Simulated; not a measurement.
# CuNi (R-3m): a series of runs

One crystal, CuNi, is run at these levels: PBE; tasks: relaxation of cell and atoms.

Everything below comes from runs of the program. Logs are shortened: lines on timing, memory, paths and dates and some standing lists are left out, and cuts for length are marked.

### 1 The structure

It takes space group R-3m (No. 166, trigonal). The conventional cell has a = 2.478 Å, b = 2.478 Å, c = 12.215 Å, α = 90.00°, β = 90.00°, γ = 120.00°. Around Cu (site symmetry -3m) lie 6 Cu at 2.48 Å and 6 Ni at 2.49 Å. Ni (site symmetry -3m) has 6 Ni at 2.48 Å and 6 Cu at 2.49 Å as nearest neighbours.

The cell comes from a database or a generator and needn't be the stable form of this composition.

### 2 Relaxation of cell and atoms, PBE, collinear spin, ferromagnetic start, target pressure 20 GPa, at which the enthalpy is minimised

Input file input.yaml:

```yaml
crystal:
  lattice:
    - [1.2389857026, 0.7153287289, 4.0715166638]
    - [-1.2389857026, 0.7153287289, 4.0715166638]
    - [0.0, -1.4306574578, 4.0715166638]
  atoms:
    - { symbol: Cu, position: [0.0, 0.0, 0.0], spin: 0.6 }
    - { symbol: Ni, position: [0.5, 0.5, 0.5], spin: 1.0 }
kpoints:
  mp_grid: { grid: [9, 9, 9] }
scf:
  occupations: { method: fermi_dirac, width: 0.05 }
hamiltonian:
  xc: pbe
  pseudopotentials: { kind: all_electron, lapw: { basis_error: 0.001 } }
magnetization:
  spin_polarized: true
output:
  forces: true
  stress: true
relax:
  f_tol: 0.02
  max_steps: 60
  cell: { p_target: 20.0 }
```

Potentials or basis: all-electron LAPW, scalar-relativistic.

On the command line:

```console
> dft run input.yaml --threads 2 --pin off --max-ram 6144MiB --backend cpu --events-out ev --progress --plain --runs-dir out
```

What it wrote:

```text
Warning: RAYON_NUM_THREADS=2 ignored (pool sized by the plan → 2); use --threads N
The last accepted step is kept in <dir> (removed where the run ends without a failure and the disk answers)
LAPW: plane waves up to 9.448 Å⁻¹, error target 1.0e-3 eV per atom; small_component_spin mean_spin; Ni in spheres of 1.202 Å, 18 of its electrons in bands, Dirac shells []; Cu in spheres of 1.202 Å, 19 of its electrons in bands, Dirac shells [] (how accurate: hamiltonian.pseudopotentials.lapw.basis_error, Limitations)
Engine: dft, aarch64-unknown-linux-gnu
Pseudopotentials: kind: all_electron
Pseudopotential: Cu, LAPW, valence charge 19, lapw/all_electron/scalar/gaussian/Cu, Koelling and Harmon's equation, gaussian nucleus
Pseudopotential: Ni, LAPW, valence charge 18, lapw/all_electron/scalar/gaussian/Ni, Koelling and Harmon's equation, gaussian nucleus
Functional definition: PBE
  parameter kappa = 0.804
  parameter beta = 0.06672455060314922
  exchange = pbe_x(kappa = kappa, mu = beta*pi^2/3)
  correlation = pbe_c(beta = beta)
Crystal: 2 atoms, lattice volume = 21.651 Å³
Basis set: ecut = 340.1243751931373 eV, 325 PW (Γ), FFT grids on a1−a3, a2−a3, a3, exchange–correlation at level 2
Bands: 24, of which v1, the nominal top of the filled ones, is band 19 counted from 1 (18 counted from 0)
Symmetry: 12 space group operations
Space group: R-3m (ITA 166), of the structure as read, at distance tolerance 2.8e-5 Å
Magnetic group: BNS 166.97 (UNI 1327), of the structure as read, at distance tolerance 2.8e-5 Å
k-points: 85 of 729
Non-local potential: Cu, projectors of the file, none
Non-local potential: Ni, projectors of the file, none
Initial density: superposition of atomic densities (chi_scale 0.1, normalization cell)
Starting moments: Σ|m| = 1.6 μB on 2 of 2 sites
Initial wavefunctions: plane waves of lowest kinetic energy (no species holds an atomic orbital)
Functional: x = pbe(κ = 0.804, μ = 0.2195149727645171), c = pbe(β = 0.06672455060314922)
iter 1 solved again at ethr=3.01e-2 eV; its pass at ethr=1.00e-1 eV (dr2=1.11e1 eV) is discarded
SCF iter   1: F=—  HF=-86418.982548 eV  |F-HF|=—  |Δ(HF+E_count)|=         —  Δρ=8.67e-2 (↑6.83e-2 ↓8.67e-2)  dr2=1.11e1  dr2_m=1.85e-1  M=0.457 μB ∫|m|=0.517 μB  β_m=0.30  ethr=3.01e-2  ⟨swp⟩=2.0  Hψ=27894  notcnv=0
Mixer restart at iter 1: flushing history
preconditioner: auto → none  [metal: Δε(μ)=0.006 eV  Ē_g=11.099 eV  σ=0.050 eV  W_gap=0.03  n_scr=8 (ndim 8)  ℏωp=36.6 eV  f_vac=0.000  D(μ)=3.18/eV (n_scr^D=48)  sad-step TF]
iter 2 solved again at ethr=2.04e-3 eV; its pass at ethr=3.01e-2 eV (dr2=7.56e-1 eV) is discarded
SCF iter   2: F=—  HF=-86420.744279 eV  |F-HF|=—  |Δ(HF+E_count)|=    1.76e0  Δρ=2.78e-2 (↑2.68e-2 ↓2.78e-2)  dr2=7.56e-1  dr2_m=3.80e-2  M=0.674 μB ∫|m|=0.716 μB  β_m=0.24  ethr=2.04e-3  ⟨swp⟩=2.0  Hψ=21144  notcnv=0
SCF iter   3: F=—  HF=-86417.305556 eV  |F-HF|=—  |Δ(HF+E_count)|=    3.44e0  Δρ=1.55e-2 (↑1.55e-2 ↓1.54e-2)  dr2=9.70e-2  dr2_m=3.74e-2  M=0.620 μB ∫|m|=0.684 μB  β_m=0.34  ethr=2.04e-3  ⟨swp⟩=2.1  Hψ=12138  notcnv=0
SCF iter   4: F=—  HF=-86417.192393 eV  |F-HF|=—  |Δ(HF+E_count)|=         —  Δρ=2.88e-2 (↑2.19e-2 ↓2.88e-2)  dr2=1.93e-1  dr2_m=1.08e-1  M=0.162 μB ∫|m|=0.253 μB  β_m=0.34  ethr=2.62e-4  ⟨swp⟩=2.7  Hψ=12419  notcnv=0
Mixer restart at iter 4: flushing history
the basis was enlarged: its passes take 553.6 KiB over the memory plan, 2 of 2 planned eigensolver slots
[... 73 lines left out ...]
SCF iter   3: F=-86417.028190 eV  HF=-86417.028190 eV  |F-HF|=2.23e-9  |Δ(HF+E_count)|=  4.95e-10  Δρ=6.38e-7 (↑6.38e-7 ↓6.38e-7)  dr2=7.54e-10  dr2_m=6.30e-20  M=0.000 μB ∫|m|=0.000 μB  ethr=1.41e-12 (applied; sched 1.00e-12)  ⟨swp⟩=2.0  Hψ=11214  notcnv=0
the starting moments were not kept: the SCF closed with an absolute magnetisation of 6.7e-10 μB, where they sum to 1.6 μB in size (2 sites). That is at most 0.1 of that sum. Measured as dr2_m measures the in/out step, that magnetisation stands 7.5e-20 eV from none, at or under the dr2_threshold of 1.0e-7 eV: it is no larger than a step whose dr2_m would equal this threshold.
SCF 5 converged in 3 iterations: F = -86417.028190 eV  dr2 = 7.54e-10
relax step   5: F+E_penalty+E_count = -86417.02819007 eV  Δ(F+E_penalty+E_count) = -9.392e-7 eV  max|allowed force component| = 3.155e-30 eV/Å  Δτ_max = 0.0000 Å  P = +19.985 GPa  Ω = 20.609 Å³  stress off target by 3.15e-2 GPa  SCF on the basis re-selected at this cell (its energy is not comparable with the rows above)  (3 SCF iters)
basis re-selected at this cell: Δ(F+E_penalty+E_count) = -9.392e-7 eV, ΔP = -0.000 GPa vs the last step (what re-selecting the basis moved, after the strain that the cell walked since its last selection, with what the two solves' SCF thresholds leave and, on support functions, any second-order correction that the steps lacked; it is no measure of the basis error at this ecutwfc). This SCF's stress stands 3.15e-2 GPa from its target on what of the cell is left free (relax.cell.stress_tol is 5.00e-2 GPa) and its largest allowed force component is 3.16e-30 eV/Å (relax.f_tol is 2.00e-2 eV/Å): within both
SCF converged after 3 iterations
Magnetization: 0.0000 μB (18.5000 up, 18.5000 down)
Absolute magnetization: 0.0000 μB (∫|ρ↑−ρ↓|)
Spin contamination: 0.0000 ħ² per cell (⟨S²⟩ above its minimum at these occupations)
Per-site moments (μB) at R_I (Å): [(-6.45687947553597e-11, 1.1822208972581005), (4.757225724461023e-10, 1.1822208972581005)]
Free energy (F): -86417.028190 eV
Harris-Foulkes:  -86417.028190 eV  (|F-HF|=2.23e-9)
Internal energy: -86417.020406 eV  (E = F + TS)
E sigma→0 (E₀):  -86417.024298 eV
Entropy (-TS):   -0.007784 eV (-3.892 meV/atom)
Fermi energy:    19.423877 eV
--- Per-component energies (eV) ---
  E_band       = -569.603463
  E_kinetic    = 87861.164678
  E_xc         = -3573.150927
  E_electrostatic = -170705.034157  (all electrons and nuclei)
  E_smearing   = -0.007784  (= −TS)
  E_closure    = 0.000000  (closes the sum)
  E_atoms      = -86406.288360  (free atoms, spherical and without spin; not in F)
  Σ components = -86417.028190   (vs F -86417.028190, Δ=0.00e0)
  Basis errors (estimates in eV, not in F): energy 2.5e-4 per atom: plane waves 2.2e-4 (1.1e-4 summed), levels above the bands 2.3e-105, relativity 2.1e-8, radial functions 3.4e-5, core shells 1.0e-9; eigenvalues (radial functions only) 5.5e-7; not estimated: angular momenta, meshes, grids; target (lapw.basis_error) 1.0e-3; muffin-tin radii Ni 1.182 Å, Cu 1.182 Å
--- Forces (eV/Å), atoms counted from 1 ---
  atom   1  Cu    -0.00000000     0.00000000    -0.00000000
  atom   2  Ni    -0.00000000     0.00000000    -0.00000000
  max |Σ_I F_I| component: 2.31e-29 eV/Å
--- Stress (GPa, compression-positive) ---
       19.968476       0.000000      -0.000000
        0.000000      19.968476       0.000000
       -0.000000       0.000000      20.018489
  P = ⅓ Tr σ = 19.9851 GPa (199.851 kbar)
--- Relaxed structure (4 steps of the walk, 4 accepted, 1 SCFs on fresh bases) ---
  F+E_penalty+E_count = -86417.02819007 eV   max|allowed force component| = 3.155e-30 eV/Å   (the final SCF, on the basis selected at the relaxed cell)
  cell:  # Å, volume = 20.6092 Å³
    - [1.2176558352719469, 0.7030139242745772, 4.0125598670161]
    - [-1.2176558352719469, 0.7030139242745772, 4.0125598670161]
    - [-1.654393383942704e-17, -1.4060278485491549, 4.0125598670161]
  atoms:
    - { symbol: Cu, position: [1.128755601581868e-36, 1.1793558885045439e-36, 1.1102346111293868e-36] }
    - { symbol: Ni, position: [0.5, 0.5000000000000001, 0.5000000000000001] }
```

It took 2 min on 2 threads of Arm Neoverse V1, shared host; peak memory 0.65 GiB.

What came out:

- Free energy: -86417.0282 eV
- Relaxed volume: 10.30 Å³/atom
- Relaxed cell: a = 4.252 Å, b = 4.252 Å, c = 4.252 Å, α = 33.28°, β = 33.28°, γ = 33.28°
- Space group after relaxing (to 0.05 Å): R-3m (No. 166)
- Energy change on relaxing (the enthalpy is what falls): +44.9 meV/atom
- Ionic steps: 5
- Pressure after relaxing: 20.0 GPa
- Net moment: 0.00 μB per cell
- Absolute moment: 0.00 μB per cell

Step by step:
| step | energy change (eV) | largest force (eV/Å) | volume (Å³) |
| --- | --- | --- | --- |
| 1 | 0.0000 | 0.0000 | 21.65 |
| 2 | 0.0442 | 0.0000 | 21.03 |
| 3 | 0.0948 | 0.0000 | 20.57 |
| 4 | 0.0899 | 0.0000 | 20.61 |
| 5 | 0.0899 | 0.0000 | 20.61 |

Final structure:
```
CELL_PARAMETERS angstrom
1.21766 0.70301 4.01256
-1.21766 0.70301 4.01256
0.00000 -1.40603 4.01256
ATOMIC_POSITIONS crystal
Cu 0.00000 0.00000 0.00000
Ni 0.50000 0.50000 0.50000
```

Caveat: the k mesh is thin for a metal, which can move the energy by tens of meV per atom; the starting moments weren't kept.

### 3 Relaxation of cell and atoms, PBE, collinear spin, ferromagnetic start, target pressure 30 GPa, at which the enthalpy is minimised

Edit input.yaml of step 2 so:

```diff
@@ -23,2 +23,2 @@
   max_steps: 60
-  cell: { p_target: 20.0 }
+  cell: { p_target: 30.0 }
```

Potentials or basis: all-electron LAPW, scalar-relativistic.

On the command line:

```console
> dft run input.yaml --threads 2 --pin off --max-ram 6144MiB --backend cpu --events-out ev --progress --plain --runs-dir out
```

What it wrote:

```text
Warning: RAYON_NUM_THREADS=2 ignored (pool sized by the plan → 2); use --threads N
[... 1 set-up line as earlier in the session ...]
LAPW: plane waves up to 9.448 Å⁻¹, error target 1.0e-3 eV per atom; small_component_spin mean_spin; Ni in spheres of 1.202 Å, 18 of its electrons in bands, Dirac shells []; Cu in spheres of 1.202 Å, 19 of its electrons in bands, Dirac shells [] (how accurate: hamiltonian.pseudopotentials.lapw.basis_error, Limitations)
[... 9 set-up lines as earlier in the session ...]
Crystal: 2 atoms, lattice volume = 21.651 Å³
Basis set: ecut = 340.1243751931373 eV, 325 PW (Γ), FFT grids on a1−a3, a2−a3, a3, exchange–correlation at level 2
Bands: 24, of which v1, the nominal top of the filled ones, is band 19 counted from 1 (18 counted from 0)
[... 2 set-up lines as earlier in the session ...]
Magnetic group: BNS 166.97 (UNI 1327), of the structure as read, at distance tolerance 2.8e-5 Å
k-points: 85 of 729
[... 3 set-up lines as earlier in the session ...]
Starting moments: Σ|m| = 1.6 μB on 2 of 2 sites
[... 2 set-up lines as earlier in the session ...]
iter 1 solved again at ethr=3.01e-2 eV; its pass at ethr=1.00e-1 eV (dr2=1.11e1 eV) is discarded
SCF iter   1: F=—  HF=-86418.982548 eV  |F-HF|=—  |Δ(HF+E_count)|=         —  Δρ=8.67e-2 (↑6.83e-2 ↓8.67e-2)  dr2=1.11e1  dr2_m=1.85e-1  M=0.457 μB ∫|m|=0.517 μB  β_m=0.30  ethr=3.01e-2  ⟨swp⟩=2.0  Hψ=27894  notcnv=0
Mixer restart at iter 1: flushing history
preconditioner: auto → none  [metal: Δε(μ)=0.006 eV  Ē_g=11.099 eV  σ=0.050 eV  W_gap=0.03  n_scr=8 (ndim 8)  ℏωp=36.6 eV  f_vac=0.000  D(μ)=3.18/eV (n_scr^D=48)  sad-step TF]
iter 2 solved again at ethr=2.04e-3 eV; its pass at ethr=3.01e-2 eV (dr2=7.56e-1 eV) is discarded
SCF iter   2: F=—  HF=-86420.744279 eV  |F-HF|=—  |Δ(HF+E_count)|=    1.76e0  Δρ=2.78e-2 (↑2.68e-2 ↓2.78e-2)  dr2=7.56e-1  dr2_m=3.80e-2  M=0.674 μB ∫|m|=0.716 μB  β_m=0.24  ethr=2.04e-3  ⟨swp⟩=2.0  Hψ=21144  notcnv=0
SCF iter   3: F=—  HF=-86417.305556 eV  |F-HF|=—  |Δ(HF+E_count)|=    3.44e0  Δρ=1.55e-2 (↑1.55e-2 ↓1.54e-2)  dr2=9.70e-2  dr2_m=3.74e-2  M=0.620 μB ∫|m|=0.684 μB  β_m=0.34  ethr=2.04e-3  ⟨swp⟩=2.1  Hψ=12138  notcnv=0
[... 76 lines left out ...]
iter 1 solved again at ethr=4.43e-11 eV; its pass at ethr=1.00e-1 eV (dr2=1.64e-8 eV) is discarded
SCF iter   1: F=—  HF=-86416.918835 eV  |F-HF|=—  |Δ(HF+E_count)|=         —  Δρ=4.19e-6 (↑4.19e-6 ↓4.19e-6)  dr2=1.27e-8  dr2_m=5.15e-19  M=0.000 μB ∫|m|=0.000 μB  β_m=0.65  ethr=4.43e-11  ⟨swp⟩=5.1  Hψ=25940  notcnv=0
preconditioner: auto → none  [metal: Δε(μ)=0.123 eV  Ē_g=13.058 eV  σ=0.050 eV  W_gap=0.47  n_scr=2 (ndim 8)  ℏωp=38.1 eV  f_vac=0.000  D(μ)=0.88/eV (n_scr^D=2)]
SCF iter   2: F=—  HF=-86416.918835 eV  |F-HF|=—  |Δ(HF+E_count)|=   4.02e-8  Δρ=4.51e-6 (↑4.51e-6 ↓4.51e-6)  dr2=3.53e-8  dr2_m=2.16e-19  M=0.000 μB ∫|m|=0.000 μB  β_m=0.32  ethr=3.42e-11  ⟨swp⟩=2.7  Hψ=11395  notcnv=0
SCF iter   3: F=—  HF=-86416.918835 eV  |F-HF|=—  |Δ(HF+E_count)|=   2.92e-8  Δρ=1.84e-6 (↑1.84e-6 ↓1.84e-6)  dr2=3.12e-9  dr2_m=1.38e-19  M=0.000 μB ∫|m|=0.000 μB  β_m=0.32  ethr=3.42e-11  ⟨swp⟩=2.0  Hψ=11214  notcnv=0
SCF iter   4: F=-86416.918835 eV  HF=-86416.918835 eV  |F-HF|=8.59e-8  |Δ(HF+E_count)|=   1.76e-8  Δρ=3.71e-6 (↑3.71e-6 ↓3.71e-6)  dr2=2.41e-8  dr2_m=3.19e-20  M=0.000 μB ∫|m|=0.000 μB  ethr=8.43e-12  ⟨swp⟩=3.0  Hψ=11653  notcnv=0
the starting moments were not kept: the SCF closed with an absolute magnetisation of 3.2e-10 μB, where they sum to 1.6 μB in size (2 sites). That is at most 0.1 of that sum. Measured as dr2_m measures the in/out step, that magnetisation stands 9.0e-21 eV from none, at or under the dr2_threshold of 1.0e-7 eV: it is no larger than a step whose dr2_m would equal this threshold.
SCF 5 converged in 4 iterations: F = -86416.918835 eV  dr2 = 2.41e-8
relax step   5: F+E_penalty+E_count = -86416.91883494 eV  Δ(F+E_penalty+E_count) = +8.216e-4 eV  max|allowed force component| = 2.104e-30 eV/Å  Δτ_max = 0.0000 Å  P = +29.999 GPa  Ω = 19.904 Å³  (4 SCF iters, accepted)
iter 1 solved again at ethr=1.42e-12 eV; its pass at ethr=1.00e-1 eV (dr2=5.26e-10 eV) is discarded
SCF iter   1: F=—  HF=-86416.918836 eV  |F-HF|=—  |Δ(HF+E_count)|=         —  Δρ=7.91e-7 (↑7.91e-7 ↓7.91e-7)  dr2=4.46e-10  dr2_m=3.06e-20  M=0.000 μB ∫|m|=0.000 μB  β_m=0.65  ethr=2.07e-12 (applied; sched 1.42e-12)  ⟨swp⟩=3.7  Hψ=23029  notcnv=0  trunc=25  reapply=46
iter 2 solved again at ethr=1.00e-12 eV; its pass at ethr=1.21e-12 eV (dr2=4.19e-11 eV) is discarded
SCF iter   2: F=—  HF=-86416.918836 eV  |F-HF|=—  |Δ(HF+E_count)|=   6.58e-9  Δρ=2.79e-7 (↑2.79e-7 ↓2.79e-7)  dr2=4.19e-11  dr2_m=1.45e-20  M=0.000 μB ∫|m|=0.000 μB  β_m=0.55  ethr=1.01e-12 (applied; sched 1.00e-12)  ⟨swp⟩=2.0  Hψ=20334  notcnv=0
SCF iter   3: F=-86416.918836 eV  HF=-86416.918836 eV  |F-HF|=2.94e-8  |Δ(HF+E_count)|=   4.89e-9  Δρ=2.15e-6 (↑2.15e-6 ↓2.15e-6)  dr2=8.39e-9  dr2_m=1.26e-20  M=0.000 μB ∫|m|=0.000 μB  ethr=1.48e-12 (applied; sched 1.00e-12)  ⟨swp⟩=3.0  Hψ=11744  notcnv=0
the starting moments were not kept: the SCF closed with an absolute magnetisation of 2.6e-10 μB, where they sum to 1.6 μB in size (2 sites). That is at most 0.1 of that sum. Measured as dr2_m measures the in/out step, that magnetisation stands 3.6e-21 eV from none, at or under the dr2_threshold of 1.0e-7 eV: it is no larger than a step whose dr2_m would equal this threshold.
SCF 6 converged in 3 iterations: F = -86416.918836 eV  dr2 = 8.39e-9
relax step   6: F+E_penalty+E_count = -86416.91883621 eV  Δ(F+E_penalty+E_count) = -1.273e-6 eV  max|allowed force component| = 6.311e-30 eV/Å  Δτ_max = 0.0000 Å  P = +29.999 GPa  Ω = 19.904 Å³  stress off target by 1.86e-2 GPa  SCF on the basis re-selected at this cell (its energy is not comparable with the rows above)  (3 SCF iters)
basis re-selected at this cell: Δ(F+E_penalty+E_count) = -1.273e-6 eV, ΔP = -0.000 GPa vs the last step (what re-selecting the basis moved, after the strain that the cell walked since its last selection, with what the two solves' SCF thresholds leave and, on support functions, any second-order correction that the steps lacked; it is no measure of the basis error at this ecutwfc). This SCF's stress stands 1.86e-2 GPa from its target on what of the cell is left free (relax.cell.stress_tol is 5.00e-2 GPa) and its largest allowed force component is 6.31e-30 eV/Å (relax.f_tol is 2.00e-2 eV/Å): within both
SCF converged after 3 iterations
Magnetization: 0.0000 μB (18.5000 up, 18.5000 down)
Absolute magnetization: 0.0000 μB (∫|ρ↑−ρ↓|)
Spin contamination: 0.0000 ħ² per cell (⟨S²⟩ above its minimum at these occupations)
Per-site moments (μB) at R_I (Å): [(4.636291350834654e-13, 1.1685747491401446), (2.688338440748339e-11, 1.1685747491401446)]
Free energy (F): -86416.918836 eV
Harris-Foulkes:  -86416.918836 eV  (|F-HF|=2.94e-8)
Internal energy: -86416.911440 eV  (E = F + TS)
E sigma→0 (E₀):  -86416.915138 eV
Entropy (-TS):   -0.007396 eV (-3.698 meV/atom)
Fermi energy:    20.291395 eV
--- Per-component energies (eV) ---
  E_band       = -541.329494
  E_kinetic    = 87864.483194
  E_xc         = -3573.846411
  E_electrostatic = -170707.548223  (all electrons and nuclei)
  E_smearing   = -0.007396  (= −TS)
  E_closure    = 0.000000  (closes the sum)
  E_atoms      = -86406.288360  (free atoms, spherical and without spin; not in F)
  Σ components = -86416.918836   (vs F -86416.918836, Δ=0.00e0)
  Basis errors (estimates in eV, not in F): energy 2.6e-4 per atom: plane waves 2.2e-4 (1.2e-4 summed), levels above the bands 1.5e-108, relativity 2.0e-8, radial functions 3.5e-5, core shells 1.5e-9; eigenvalues (radial functions only) 5.6e-7; not estimated: angular momenta, meshes, grids; target (lapw.basis_error) 1.0e-3; muffin-tin radii Ni 1.169 Å, Cu 1.169 Å
--- Forces (eV/Å), atoms counted from 1 ---
  atom   1  Cu     0.00000000     0.00000000    -0.00000000
  atom   2  Ni    -0.00000000     0.00000000    -0.00000000
  max |Σ_I F_I| component: 2.10e-29 eV/Å
--- Stress (GPa, compression-positive) ---
       29.989397       0.000000      -0.000000
        0.000000      29.989397      -0.000000
       -0.000000      -0.000000      30.018640
  P = ⅓ Tr σ = 29.9991 GPa (299.991 kbar)
--- Relaxed structure (5 steps of the walk, 5 accepted, 1 SCFs on fresh bases) ---
  F+E_penalty+E_count = -86416.91883621 eV   max|allowed force component| = 6.311e-30 eV/Å   (the final SCF, on the basis selected at the relaxed cell)
  cell:  # Å, volume = 19.9037 Å³
    - [1.2036767457700452, 0.6949430931876285, 3.965742311586686]
    - [-1.2036767457700452, 0.6949430931876285, 3.965742311586686]
    - [-2.8434920884033364e-17, -1.3898861863752574, 3.965742311586686]
  atoms:
    - { symbol: Cu, position: [9.685313953444763e-36, 9.685313953444763e-36, 9.685313953444759e-36] }
    - { symbol: Ni, position: [0.5, 0.5000000000000001, 0.5] }
```

It took 2.3 min on 2 threads of Arm Neoverse V1, shared host; peak memory 0.65 GiB.

What came out:

| Item | Value |
| --- | --- |
| Free energy | -86416.9188 eV |
| Relaxed volume | 9.95 Å³/atom |
| Relaxed cell | a = 4.202 Å, b = 4.202 Å, c = 4.202 Å, α = 33.29°, β = 33.29°, γ = 33.29° |
| Space group after relaxing (to 0.05 Å) | R-3m (No. 166) |
| Energy change on relaxing (the enthalpy is what falls) | +99.6 meV/atom |
| Ionic steps | 6 |
| Pressure after relaxing | 30.0 GPa |
| Net moment | 0.00 μB per cell |
| Absolute moment | 0.00 μB per cell |

Step by step:
```tsv
step	energy change (eV)	largest force (eV/Å)	volume (Å³)
1	0.0000	0.0000	21.65
2	0.1023	0.0000	20.51
3	0.2167	0.0000	19.81
4	0.1984	0.0000	19.91
5	0.1992	0.0000	19.90
6	0.1992	0.0000	19.90
```

Final structure:
```
Cu Ni
1.0
     1.20368    0.69494    3.96574
    -1.20368    0.69494    3.96574
     0.00000   -1.38989    3.96574
Cu Ni
1 1
Cartesian
  0.0000 0.0000 0.0000
  0.0000 0.0000 5.9486
```

Caveat: the k mesh is thin for a metal, which can move the energy by tens of meV per atom; the starting moments weren't kept.
